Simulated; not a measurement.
# CaIrSi3 (I4mm): which magnetic order lies lowest, part 2 of 2

Which of a few magnetic orders of CaIrSi3 (I4mm) is lowest at one geometry?

DFT PBE, scalar-relativistic, plane waves, PAW. Earlier steps stand in the parts before.

## (7) Antiferromagnetic, propagation vector (1/2, 0, 1/2)

input.yaml reads:

```yaml
crystal:
  lattice:
    - [2.1075655439, 2.1075655439, -4.9509520558]
    - [2.1075655439, -2.1075655439, -4.9509520558]
    - [-8.4302621754, 0.0, 0.0]
  atoms:
    - { symbol: Ca, position: [-0.9999283569, -0.9999283569, -0.4999641784] }
    - { symbol: Si, position: [-0.4085326545, -0.4085326545, -0.2042663273] }
    - { symbol: Si, position: [-0.2592630271, -0.2592630271, -0.3796315135] }
    - { symbol: Si, position: [0.2407369729, -0.7592630271, -0.1296315135] }
    - { symbol: Ir, position: [-0.6471429445, -0.6471429445, -0.3235714723], spin: 1.0 }
    - { symbol: Ca, position: [-0.9999283569, -0.9999283569, 3.58216e-05] }
    - { symbol: Si, position: [-0.4085326545, -0.4085326545, 0.2957336727] }
    - { symbol: Si, position: [-0.2592630271, -0.2592630271, 0.1203684865] }
    - { symbol: Si, position: [0.2407369729, -0.7592630271, 0.3703684865] }
    - { symbol: Ir, position: [-0.6471429445, -0.6471429445, 0.1764285277], spin: -1.0 }
basis:
  ecutwfc: 420
  ecutrho_ratio: 4
kpoints:
  mp_grid: { grid: [8, 8, 4] }
hamiltonian:
  xc: pbe
scf:
  occupations: { method: gaussian, width: 0.05 }
  lower_state_search: "off"
output:
  forces: true
  stress: true
  eigenvalues: true
  populations: true
magnetization:
  spin_polarized: true
```

Run with:

```console
> dft run input.yaml --threads 4 --pin off --max-ram 10240MiB --backend cpu --events-out ev --progress --plain --runs-dir out
```

Standard output (excerpt; [...] marks lines left out):

```text
Warning: RAYON_NUM_THREADS=4 ignored (pool sized by the plan → 4); use --threads N
[...]
Pseudopotentials: kind: paw
Pseudopotential: Ca, paw, valence charge 10, recommended cutoff 420 eV (normal), Ca.paw
Pseudopotential: Si, paw, valence charge 4, recommended cutoff 420 eV (normal), Si.paw
Pseudopotential: Ir, paw, valence charge 17, recommended cutoff 420 eV (normal), Ir.paw
Functional definition: PBE
[...]
Crystal: 10 atoms, lattice volume = 175.930 Å³
Basis set: ecut = 420 eV, 3415 PW (Γ), exchange–correlation on 80×80×120 points (8 copies of the dense FFT grid, shifted against one another)
Bands: 50, of which v1, the nominal top of the filled ones, is band 39 counted from 1 (38 counted from 0)
Symmetry: 2 space group operations
Space group: Cm (ITA 8), of the structure as read, at distance tolerance 5.6e-5 Å
Magnetic group: BNS 8.35 (UNI 42), of the structure as read, at distance tolerance 5.6e-5 Å
k-points: 78 of 256 (time reversal used)
[...]
Starting moments: Σ|m| = 2 μB on 2 of 10 sites
[...]
WARN: the starting moments were not kept: the SCF closed with an absolute magnetisation of 3.8e-6 μB, where they sum to 2 μB in size (2 sites). That is at most 0.1 of that sum. Measured as dr2_m measures the in/out step, that magnetisation stands 3.7e-13 eV from none, at or under the [...]
  atom   1  Ca     0.00000002     0.00000000     0.00747428
  atom   2  Si    -0.00000001     0.00000000     0.07726962
  atom   3  Si     0.00000000     0.00000000    -0.04151807
  atom   4  Si     0.00000002    -0.00000000    -0.04151805
  atom   5  Ir    -0.00000003    -0.00000000    -0.00170698
  atom   6  Ca     0.00000002     0.00000000     0.00747428
  atom   7  Si    -0.00000001     0.00000000     0.07726962
  atom   8  Si     0.00000000     0.00000000    -0.04151807
[...]
--- Stress (GPa, compression-positive) ---
       -0.123836      -0.000000       0.000000
       -0.000000      -0.123836       0.000000
        0.000000       0.000000       0.053562
  P = ⅓ Tr σ = -0.0647 GPa (-0.647 kbar)
--- Band table (eV; the first three rows and the last of 156) ---
[...]
--- Löwdin populations: 10 sites ---
  site symbol       q [e]    m [muB]
     0     Ca      8.3607    -0.0000
     1     Si      4.4708     0.0000
     2     Si      4.2841    -0.0000
     3     Si      4.2841    -0.0000
     4     Ir     16.8951    -0.0000
     5     Ca      8.3607     0.0000
     6     Si      4.4708    -0.0000
     7     Si      4.2841     0.0000
     8     Si      4.2841     0.0000
     9     Ir     16.8951     0.0000
  spilling = 0.018080 (of n_electrons = 78.000000)
```

Wall time 31 s (4 threads of Arm Neoverse V2, shared host); peak memory 1.1 GiB.

Result: volume 17.593 Å³/atom, pressure -0.06 GPa, metallic, no moment left.

In this order, neighbours among magnetic atoms: 2 of 4 parallel, 4 of 12 parallel (shell by shell, nearest first).

## (8) No spin polarisation

input.yaml reads:

```yaml
crystal:
  lattice:
    - [-2.1075655439, 2.1075655439, 4.9509520558]
    - [2.1075655439, -2.1075655439, 4.9509520558]
    - [2.1075655439, 2.1075655439, -4.9509520558]
  atoms:
    - { symbol: Ca, position: [0.9999283569, 0.9999283569, 0.0] }
    - { symbol: Si, position: [0.4085326545, 0.4085326545, 0.0] }
    - { symbol: Si, position: [0.2592630271, 0.7592630271, 0.5] }
    - { symbol: Si, position: [0.7592630271, 0.2592630271, 0.5] }
    - { symbol: Ir, position: [0.6471429445, 0.6471429445, 0.0] }
basis:
  ecutwfc: 420
  ecutrho_ratio: 4
kpoints:
  mp_grid: { grid: [14, 14, 14] }
hamiltonian:
  xc: pbe
scf:
  occupations: { method: gaussian, width: 0.05 }
output:
  forces: true
  stress: true
  eigenvalues: true
```

Run with:

```console
> dft run input.yaml --threads 4 --pin off --max-ram 10240MiB --backend cpu --events-out ev --progress --plain --runs-dir out
```

Standard output (excerpt; [...] marks lines left out):

```text
Warning: RAYON_NUM_THREADS=4 ignored (pool sized by the plan → 4); use --threads N
[...]
[... 5 set-up lines as earlier in the session ...]
[...]
Crystal: 5 atoms, lattice volume = 87.965 Å³
Basis set: ecut = 420 eV, 1685 PW (Γ), exchange–correlation on 80×80×80 points (8 copies of the dense FFT grid, shifted against one another)
Bands: 25, of which v1, the nominal top of the filled ones, is band 20 counted from 1 (19 counted from 0)
[... 1 set-up line as earlier in the session ...]
Space group: I4mm (ITA 107), of the structure as read, at distance tolerance 4.4e-5 Å
k-points: 244 of 2744 (time reversal used)
[...]
SCF iter   1: F=—  HF=-15662.740796 eV  |F-HF|=—  |Δ(HF+E_count)|=         —  Δρ=3.62e-3  dr2=1.89e-2  ethr=1.77e-3  ⟨swp⟩=7.6  Hψ=32952  notcnv=0
[...]
SCF iter   7: F=-15662.738276 eV  HF=-15662.738276 eV  |F-HF|=9.60e-9  |Δ(HF+E_count)|=   4.12e-8  Δρ=3.50e-6  dr2=1.96e-8  ethr=2.56e-10  ⟨swp⟩=8.6  Hψ=27442  notcnv=0
[...]
SCF converged after 7 iterations
Free energy (F): -15662.738276 eV
[...]
E sigma→0 (E₀):  -15662.737041 eV
Entropy (-TS):   -0.002470 eV (-0.494 meV/atom)
Fermi energy:    11.354988 eV
[...]
--- Forces (eV/Å), atoms counted from 1 ---
  atom   1  Ca    -0.00000000     0.00000000    -0.00050602
  atom   2  Si    -0.00000000     0.00000000     0.00364362
  atom   3  Si    -0.00000000     0.00000000     0.00035787
  atom   4  Si     0.00000000     0.00000000     0.00035787
  atom   5  Ir     0.00000000     0.00000000    -0.00391720
[...]
--- Stress (GPa, compression-positive) ---
        0.013465       0.000000      -0.000000
        0.000000       0.013465       0.000000
       -0.000000       0.000000      -0.016497
  P = ⅓ Tr σ = 0.0035 GPa (0.035 kbar)
--- Band table (eV; the first three rows and the last of 244) ---
[... band rows left out ...]
[...]
```

Wall time 14 s (4 threads of Arm Neoverse V2, shared host); peak memory 0.68 GiB.

Result: volume 17.593 Å³/atom, pressure 0.00 GPa, a metal on this mesh.

## (9) Comparison

Orders of one name are numbered as they were run above.

```tsv
order	above the lowest (meV/atom)	largest moment (μB)	pressure (GPa)	gap on the mesh (eV)	order kept
ferromagnetic	0.0	0.00	0.0	0.00	no
antiferromagnetic, propagation vector (1, 1, 1)	0.0	0.00	0.0	0.00	no
antiferromagnetic, propagation vector (1/2, 1/2, 0)	0.0	0.00	0.0	0.00	no
antiferromagnetic, propagation vector (1/2, 0, 1/2)	0.0	0.00	-0.1	0.00	no
no spin polarisation	0.0	0.00	0.0	0.00	yes
```

The first row is the run of the earlier session that started with parallel moments (-3132.5474 eV/atom). A larger cell is measured against the parallel state in that same cell where that was run, so that mesh errors cancel.

The work goes on in this order: no spin polarisation, the lowest.

## (10) Relaxing the chosen order

input.yaml: that of step 8 with these lines changed.

```diff
@@ -24 +24,5 @@
   eigenvalues: true
+relax:
+  f_tol: 0.01
+  max_steps: 30
+  cell: { stress_tol: 0.05 }
```

Run with:

```console
> dft run input.yaml --threads 4 --pin off --max-ram 10240MiB --backend cpu --events-out ev --progress --plain --runs-dir out
```

Standard output (excerpt; [...] marks lines left out):

```text
Warning: RAYON_NUM_THREADS=4 ignored (pool sized by the plan → 4); use --threads N
[...]
[... 5 set-up lines as earlier in the session ...]
[...]
Crystal: 5 atoms, lattice volume = 87.965 Å³
Basis set: ecut = 420 eV, 1685 PW (Γ), exchange–correlation on 80×80×80 points (8 copies of the dense FFT grid, shifted against one another)
Bands: 25, of which v1, the nominal top of the filled ones, is band 20 counted from 1 (19 counted from 0)
[... 2 set-up lines as earlier in the session ...]
k-points: 244 of 2744 (time reversal used)
[...]
--- Stress (GPa, compression-positive) ---
        0.013533      -0.000000      -0.000000
       -0.000000       0.013533       0.000000
       -0.000000       0.000000      -0.016524
  P = ⅓ Tr σ = 0.0035 GPa (0.035 kbar)
--- Band table (eV; the first three rows and the last of 244) ---
[... band rows left out ...]
[...]
--- Relaxed structure (1 steps of the walk, 1 accepted, 1 SCFs on fresh bases) ---
  F+E_penalty+E_count = -15662.73827574 eV   max|allowed force component| = 3.912e-3 eV/Å   (the final SCF, on the basis selected at the relaxed cell)
  cell:  # Å, volume = 87.9652 Å³
    - [-2.1075655439, 2.1075655439, 4.9509520558]
    - [2.1075655439, -2.1075655439, 4.9509520558]
    - [2.1075655439, 2.1075655439, -4.9509520558]
  atoms:
    - { symbol: Ca, position: [0.9999283569000001, 0.9999283569000001, 0.0] }
    - { symbol: Si, position: [0.4085326545, 0.4085326545, 0.0] }
    - { symbol: Si, position: [0.2592630271, 0.7592630271, 0.49999999999999994] }
    - { symbol: Si, position: [0.7592630271, 0.2592630271, 0.49999999999999994] }
    - { symbol: Ir, position: [0.6471429445, 0.6471429445, 0.0] }
```

It took 32 s on 4 threads of Arm Neoverse V2, shared host; peak memory 0.74 GiB.

How the relaxation went:

```tsv
step	energy from step 1 (meV/atom)	largest force component (eV/Å)	pressure (GPa)	volume (Å³/atom)
1	0.0	0.004	0.00	17.593
2	0.0	0.004	0.00	17.593
```

Step 1 is the start. Step 2 repeats the geometry before it on a plane-wave basis chosen anew for the final cell, which leaves the energy as it was. The run keeps the 8 symmetry operations that it found, so it can't reach a distortion that breaks them.

This gives: volume 17.593 Å³/atom, pressure 0.00 GPa, no gap.

## (11) Outcome

This closing draws on all 2 parts.

```
                  quantity                      value
              orders tried                          5
                    lowest       no spin polarisation
      largest moment there                    0.00 μB
volume in the chosen order  17.59 Å³/atom at 0.00 GPa
```

What this shows: Of the orders that kept their pattern, the lowest is: no spin polarisation. Where the order wasn't kept, moments died or turned during the run, so that row belongs to another state than the one started. Only these orders were tried, at zero temperature; the one found in experiment may not be among them. Spin–orbit coupling is left out, though the cell holds Ir; in elements this heavy it can shift levels and gaps by tenths of an eV. A run loses the moments it was seeded with; other starts can end magnetic.
